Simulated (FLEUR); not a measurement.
Here is a FLEUR MaX-R8.1 (patched build s14) calculation.

inp.xml

```xml
<?xml version="1.0" encoding="UTF-8" standalone="no"?>
<fleurInput fleurInputVersion="0.39">
   <comment>
      HfS2                                                                                                
   </comment>
   <calculationSetup>
      <cutoffs Kmax="4.32" Gmax="13.4" GmaxXC="13.4" numbands="150"/>
      <scfLoop itmax="60" minDistance="0.00001" maxIterBroyd="15" imix="Anderson" alpha="0.05" precondParam="0.0" spinf="2.0"/>
      <coreElectrons ctail="T" frcor="F" kcrel="0" coretail_lmax="0"/>
      <xcFunctional name="vwn" relativisticCorrections="F"/>
      <magnetism jspins="1"/>
      <soc l_soc="T" theta="0.0" phi="0.0" spav="F"/>
      <expertModes spex="0" secvar="F"/>
      <geometryOptimization l_f="F" forcealpha="1.0" forcemix="BFGS" epsdisp="0.00001" epsforce="0.00001"/>
      <ldaU l_linMix="F" mixParam="0.05" spinf="1.0"/>
   </calculationSetup>
   <cell>
      <bzIntegration valenceElectrons="38.0" mode="hist" fermiSmearingEnergy="0.00183747">
         <kPointListSelection listName="default-1"/>
         <!-- k-points included here -->
         <xi:include xmlns:xi="http://www.w3.org/2001/XInclude" href="kpts.xml"> </xi:include>
      </bzIntegration>
      <!-- symmetry operations included here -->
      <xi:include xmlns:xi="http://www.w3.org/2001/XInclude" href="sym.xml"> </xi:include>
      <bulkLattice scale="1.0">
         <bravaisMatrix>
            <row-1>    6.8779684857168366     0.0000000000000000     0.0000000000000000</row-1>
            <row-2>   -3.4389842428584183     5.9564954350137267     0.0000000000000000</row-2>
            <row-3>    0.0000000000000000     0.0000000000000000    11.4433545987063034</row-3>
         </bravaisMatrix>
      </bulkLattice>
   </cell>
   <atomSpecies>
      <species name="Hafnium (Hf)" element="Hf" atomicNumber="72">
         <mtSphere radius="2.59" gridPoints="857" logIncrement="0.016"/>
         <atomicCutoffs lmax="10" lnonsphr="8"/>
         <electronConfig flipSpins="F">
            <coreConfig>(1s1/2) (2s1/2) (2p1/2) (2p3/2) (3s1/2) (3p1/2) (3p3/2) (4s1/2) (3d3/2) (3d5/2) (4p1/2) (4p3/2) (4d3/2) (4d5/2)</coreConfig>
            <valenceConfig>(5s1/2) (5p1/2) (5p3/2) (6s1/2) (4f5/2) (4f7/2) (5d3/2) (5d5/2)</valenceConfig>
            <stateOccupation state="(5d3/2)" spinUp="0.400000" spinDown="0.400000"/>
            <stateOccupation state="(5d5/2)" spinUp="0.600000" spinDown="0.600000"/>
         </electronConfig>
         <energyParameters s="6" p="6" d="5" f="4"/>
         <lo type="SCLO" l="0" n="5" eDeriv="0"/>
         <lo type="SCLO" l="1" n="5" eDeriv="0"/>
         <lo type="SCLO" l="2" n="5" eDeriv="2"/>
         <lo type="SCLO" l="3" n="4" eDeriv="2"/>
      </species>
      <species name="Sulfur (S)" element="S" atomicNumber="16">
         <mtSphere radius="1.85" gridPoints="613" logIncrement="0.019"/>
         <atomicCutoffs lmax="7" lnonsphr="5"/>
         <electronConfig flipSpins="F">
            <coreConfig>(1s1/2) (2s1/2) (2p1/2) (2p3/2)</coreConfig>
            <valenceConfig>(3s1/2) (3p1/2) (3p3/2)</valenceConfig>
            <stateOccupation state="(3p1/2)" spinUp="0.666667" spinDown="0.666667"/>
            <stateOccupation state="(3p3/2)" spinUp="1.333333" spinDown="1.333333"/>
         </electronConfig>
         <energyParameters s="3" p="3" d="3" f="4"/>
         <lo type="SCLO" l="0" n="3" eDeriv="2"/>
         <lo type="SCLO" l="1" n="3" eDeriv="2"/>
         <lo type="SCLO" l="2" n="3" eDeriv="2"/>
         <lo type="SCLO" l="3" n="4" eDeriv="2"/>
      </species>
   </atomSpecies>
   <atomGroups>
      <atomGroup species="Hafnium (Hf)">
         <relPos label="                   1">.0000000000 .0000000000 .0000000000</relPos>
         <force calculate="T" relaxXYZ="TTT"/>
      </atomGroup>
      <atomGroup species="Sulfur (S)">
         <relPos label="                   2">1.000/3.000 -1.000/3.000 .2360479500</relPos>
         <relPos label="                   3">-1.000/3.000 1.000/3.000 -.2360479500</relPos>
         <force calculate="T" relaxXYZ="TTT"/>
      </atomGroup>
   </atomGroups>
   <output dos="F" band="F" slice="F">
      <checks vchk="F" cdinf="F"/>
      <bandDOS minEnergy="-.5*Htr" maxEnergy="0.5*Htr" sigma="0.015" storeEVData="T"/>
      <vacuumDOS vacdos="F" integ="F" star="F" nstars="0" locx1="0.0" locy1="0.0" locx2="0.0" locy2="0.0" nstm="0" tworkf="0.0"/>
      <unfoldingBand unfoldBand="F" supercellX="1" supercellY="1" supercellZ="1"/>
      <plotting iplot="0" polar="F">
         <plot TwoD="T" vec1="  1.0  0.0  0.0" vec2="  0.0  1.0  0.0" vec3="  0.0  0.0  1.0" zero="  0.0  0.0  0.0" file="plot"/>
      </plotting>
      <chargeDensitySlicing numkpt="0" minEigenval="0.0" maxEigenval="0.0" nnne="0" pallst="F"/>
      <specialOutput eonly="F"/>
      <magneticCircularDichroism mcd="F" energyLo="-10.0" energyUp="0.0"/>
   </output>
  <!-- We include the file relax.xml here to enable relaxations (see documentation) -->
  <xi:include xmlns:xi="http://www.w3.org/2001/XInclude" href="relax.xml"> <xi:fallback/> </xi:include>
</fleurInput>
```

The input crystal.txt:

```
HfS2
&input cartesian=F /
3.6396641800  0.0000000000  0.0000000000
-1.8198320900  3.1520416411  0.0000000000
0.0000000000  0.0000000000  6.0555624700
1.8897261246
1.0 1.0 1.0

3
72 0.0000000000  0.0000000000  0.0000000000
16 0.3333333333  0.6666666667  0.2360479500
16 0.6666666667  0.3333333333  0.7639520500

&soc 0.0 0.0 /
&kpt div1=6 div2=6 div3=4 gamma=T /
```

File inp.xml (bands):

```
<?xml version="1.0" encoding="UTF-8" standalone="no"?>
<fleurInput fleurInputVersion="0.39">
   <comment>
      HfS2                                                                                                
   </comment>
   <calculationSetup>
      <cutoffs Kmax="4.32" Gmax="13.4" GmaxXC="13.4" numbands="150"/>
      <scfLoop itmax="60" minDistance="0.00001" maxIterBroyd="15" imix="Anderson" alpha="0.05" precondParam="0.0" spinf="2.0"/>
      <coreElectrons ctail="T" frcor="F" kcrel="0" coretail_lmax="0"/>
      <xcFunctional name="vwn" relativisticCorrections="F"/>
      <magnetism jspins="1"/>
      <soc l_soc="T" theta="0.0" phi="0.0" spav="F"/>
      <expertModes spex="0" secvar="F"/>
      <geometryOptimization l_f="F" forcealpha="1.0" forcemix="BFGS" epsdisp="0.00001" epsforce="0.00001"/>
      <ldaU l_linMix="F" mixParam="0.05" spinf="1.0"/>
   </calculationSetup>
   <cell>
      <bzIntegration valenceElectrons="38.0" mode="hist" fermiSmearingEnergy="0.00183747">
         <kPointListSelection listName="path-1"/>
         <!-- k-points included here -->
         <xi:include xmlns:xi="http://www.w3.org/2001/XInclude" href="kpts.xml"> </xi:include>
      </bzIntegration>
      <!-- symmetry operations included here -->
      <xi:include xmlns:xi="http://www.w3.org/2001/XInclude" href="sym.xml"> </xi:include>
      <bulkLattice scale="1.0">
         <bravaisMatrix>
            <row-1>    6.8779684857168366     0.0000000000000000     0.0000000000000000</row-1>
            <row-2>   -3.4389842428584183     5.9564954350137267     0.0000000000000000</row-2>
            <row-3>    0.0000000000000000     0.0000000000000000    11.4433545987063034</row-3>
         </bravaisMatrix>
      </bulkLattice>
   </cell>
   <atomSpecies>
      <species name="Hafnium (Hf)" element="Hf" atomicNumber="72">
         <mtSphere radius="2.59" gridPoints="857" logIncrement="0.016"/>
         <atomicCutoffs lmax="10" lnonsphr="8"/>
         <electronConfig flipSpins="F">
            <coreConfig>(1s1/2) (2s1/2) (2p1/2) (2p3/2) (3s1/2) (3p1/2) (3p3/2) (4s1/2) (3d3/2) (3d5/2) (4p1/2) (4p3/2) (4d3/2) (4d5/2)</coreConfig>
            <valenceConfig>(5s1/2) (5p1/2) (5p3/2) (6s1/2) (4f5/2) (4f7/2) (5d3/2) (5d5/2)</valenceConfig>
            <stateOccupation state="(5d3/2)" spinUp="0.400000" spinDown="0.400000"/>
            <stateOccupation state="(5d5/2)" spinUp="0.600000" spinDown="0.600000"/>
         </electronConfig>
         <energyParameters s="6" p="6" d="5" f="4"/>
         <lo type="SCLO" l="0" n="5" eDeriv="0"/>
         <lo type="SCLO" l="1" n="5" eDeriv="0"/>
         <lo type="SCLO" l="2" n="5" eDeriv="2"/>
         <lo type="SCLO" l="3" n="4" eDeriv="2"/>
      </species>
      <species name="Sulfur (S)" element="S" atomicNumber="16">
         <mtSphere radius="1.85" gridPoints="613" logIncrement="0.019"/>
         <atomicCutoffs lmax="7" lnonsphr="5"/>
         <electronConfig flipSpins="F">
            <coreConfig>(1s1/2) (2s1/2) (2p1/2) (2p3/2)</coreConfig>
            <valenceConfig>(3s1/2) (3p1/2) (3p3/2)</valenceConfig>
            <stateOccupation state="(3p1/2)" spinUp="0.666667" spinDown="0.666667"/>
            <stateOccupation state="(3p3/2)" spinUp="1.333333" spinDown="1.333333"/>
         </electronConfig>
         <energyParameters s="3" p="3" d="3" f="4"/>
         <lo type="SCLO" l="0" n="3" eDeriv="2"/>
         <lo type="SCLO" l="1" n="3" eDeriv="2"/>
         <lo type="SCLO" l="2" n="3" eDeriv="2"/>
         <lo type="SCLO" l="3" n="4" eDeriv="2"/>
      </species>
   </atomSpecies>
   <atomGroups>
      <atomGroup species="Hafnium (Hf)">
         <relPos label="                   1">.0000000000 .0000000000 .0000000000</relPos>
         <force calculate="T" relaxXYZ="TTT"/>
      </atomGroup>
      <atomGroup species="Sulfur (S)">
         <relPos label="                   2">1.000/3.000 -1.000/3.000 .2360479500</relPos>
         <relPos label="                   3">-1.000/3.000 1.000/3.000 -.2360479500</relPos>
         <force calculate="T" relaxXYZ="TTT"/>
      </atomGroup>
   </atomGroups>
   <output dos="F" band="T" slice="F">
      <checks vchk="F" cdinf="F"/>
      <bandDOS minEnergy="-.5*Htr" maxEnergy="0.5*Htr" sigma="0.015" storeEVData="T"/>
      <vacuumDOS vacdos="F" integ="F" star="F" nstars="0" locx1="0.0" locy1="0.0" locx2="0.0" locy2="0.0" nstm="0" tworkf="0.0"/>
      <unfoldingBand unfoldBand="F" supercellX="1" supercellY="1" supercellZ="1"/>
      <plotting iplot="0" polar="F">
         <plot TwoD="T" vec1="  1.0  0.0  0.0" vec2="  0.0  1.0  0.0" vec3="  0.0  0.0  1.0" zero="  0.0  0.0  0.0" file="plot"/>
      </plotting>
      <chargeDensitySlicing numkpt="0" minEigenval="0.0" maxEigenval="0.0" nnne="0" pallst="F"/>
      <specialOutput eonly="F"/>
      <magneticCircularDichroism mcd="F" energyLo="-10.0" energyUp="0.0"/>
   </output>
  <!-- We include the file relax.xml here to enable relaxations (see documentation) -->
  <xi:include xmlns:xi="http://www.w3.org/2001/XInclude" href="relax.xml"> <xi:fallback/> </xi:include>
</fleurInput>
```

Potentials or basis: all-electron, FLAPW.

Run with:

```console
$ inpgen -f crystal.txt -profile fastHighL
$ # inp.xml edited to the form shown
$ fleur
$ fleur   # second run, on inp.xml (bands)
```

(1) Predict the band gap along the path.

(2) Predict the band gap on the k mesh.

Results:

(1) 0.96 eV, indirect (least direct gap 1.74 eV).

(2) 0.96 eV, indirect (least direct gap 1.74 eV).

Caveat: spin-orbit coupling is added in second variation on a limited number of bands.

**Experimental background.**

“Stress-Tuned Optical Transitions in Layered 1T-MX2 (M= Hf, Zr, Sn; X= S, Se) Crystals”, 2022, arxiv:2210.12074 quotes, for a bulk crystal of HfS2: band gap 1.96 eV (indirect).

Measured gap of HfS2: 1.96 eV (indirect; quoted in “Stress-Tuned Optical Transitions in Layered 1T-MX2 (M= Hf, Zr, Sn; X= S, Se) Crystals”, 2022, arxiv:2210.12074). This calculation gives 0.96 eV (-1.00 eV). So large a miss can be the level of theory's own, or it may mean another phase, state or a wrong row. The value is that of LDA, without temperature or zero-point motion. Semilocal functionals fall short of measured gaps as a rule. The cell is a database's relaxed one, not the measured one, which moves gaps too.

The LDA band structure with spin-orbit coupling behind this (3 atoms in its input) needed 3.5 min (wall time) on one thread of Intel Xeon Platinum 8259CL (Skylake/Cascade Lake). The command was `inpgen -f crystal.txt -profile fastHighL; fleur; fleur (bands)`. The host was shared with other jobs.
